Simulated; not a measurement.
**RbNaLi6Si2O8, one structure, two calculations**

Cell: a computed structure from the Materials Project (it need not be an observed phase).

```cif
data_RbNaLi6Si2O8
_symmetry_space_group_name_H-M 'C2/m'
_symmetry_Int_Tables_number 12
_cell_length_a 15.8739
_cell_length_b 6.3629
_cell_length_c 7.8866
_cell_angle_alpha 90.000
_cell_angle_beta 90.573
_cell_angle_gamma 90.000
loop_
_atom_site_label
_atom_site_type_symbol
_atom_site_symmetry_multiplicity
_atom_site_Wyckoff_symbol
_atom_site_fract_x
_atom_site_fract_y
_atom_site_fract_z
Rb Rb 4 i 0.7554 0.0000 0.5311
Na Na 4 g 0.5000 0.7519 0.0000
Li5 Li 4 i 0.3595 0.0000 0.1340
Li6 Li 8 j 0.5694 0.7541 0.6265
Li7 Li 8 j 0.3130 0.2421 0.8663
Li11 Li 4 i 0.0668 0.0000 0.2826
Si17 Si 4 i 0.1460 0.0000 0.8596
Si19 Si 4 i 0.5707 0.0000 0.2917
O21 O 8 j 0.6952 0.2808 0.8045
O22 O 8 j 0.5992 0.2189 0.3906
O24 O 4 i 0.1304 0.0000 0.0673
O26 O 4 i 0.0530 0.0000 0.7611
O27 O 4 i 0.4678 0.0000 0.2559
O28 O 4 i 0.3835 0.0000 0.8969
```

One atom of each set is listed; the run and its k-mesh use a cell of 36 atoms with edges of 8.55, 8.55, 7.89 Å.

First run. Method: Kohn–Sham DFT, PBE, plane waves and PAW, scalar-relativistic, 420 eV cutoff, Γ-centred 4×4×3 k-points, Fermi–Dirac smearing 0.02 eV.

```
site  V_zz (10²¹ V/m²)     η
  Rb              2.90  0.36
  Na             -0.18  0.31
 Li5            -0.065  0.60
 Li6              0.32  0.40
 Li7              0.33  0.33
Li11            -0.085  0.98
Si17             -0.87  0.65
Si19             -0.85  0.92
 O21              4.55  0.14
 O22              4.64  0.15
 O24              4.71  0.26
 O26              4.44  0.34
 O27              4.89  0.07
 O28              4.67  0.12
```

Second run. The same atoms and settings, except that the functional is r2SCAN and the cutoff is 500 eV.

Question: Given the first result, estimate the second.

Answer: 

```tsv
site	V_zz	η	change of V_zz
Rb	2.68	0.41	-0.22
Na	-0.20	0.29	-0.02
Li5	-0.067	0.39	0.00
Li6	0.32	0.39	0.00
Li7	0.33	0.34	0.00
Li11	-0.084	0.90	0.00
Si17	-0.89	0.64	-0.02
Si19	-0.86	0.90	-0.01
O21	4.54	0.16	-0.01
O22	4.65	0.17	+0.01
O24	4.70	0.30	-0.01
O26	4.42	0.38	-0.02
O27	4.89	0.10	0.00
O28	4.66	0.15	-0.01
```

The largest change of V_zz is on Rb, from 2.90 to 2.68. In per cent, |V_zz| changes by -7 on Rb, +1 on Si, 0 on O (all sites that start above 0.5).

Without spin–orbit coupling (the program notes it for Rb) the gradients can shift by some per cent, and by up to a factor of two, as the program warns. With these PAW files V_zz is typically within 2 to 3 % of all-electron values, but misses above 10 % occur on Li.
For the second run: The largest force is 0.5 eV/Å, so the atoms aren't at the calculated equilibrium and relaxing them would move these values.

Of two timed runs behind this (inputs of 36 atoms), the shorter took 2 min of wall time and the longer 3.6 min, on one thread of Arm Neoverse V1. Launch command: `dft run input.yaml --threads 1 --pin off --max-ram 2560MiB --backend cpu --events-out ev --progress --plain --runs-dir out`. The hosts were shared with other jobs. The program was a development build.
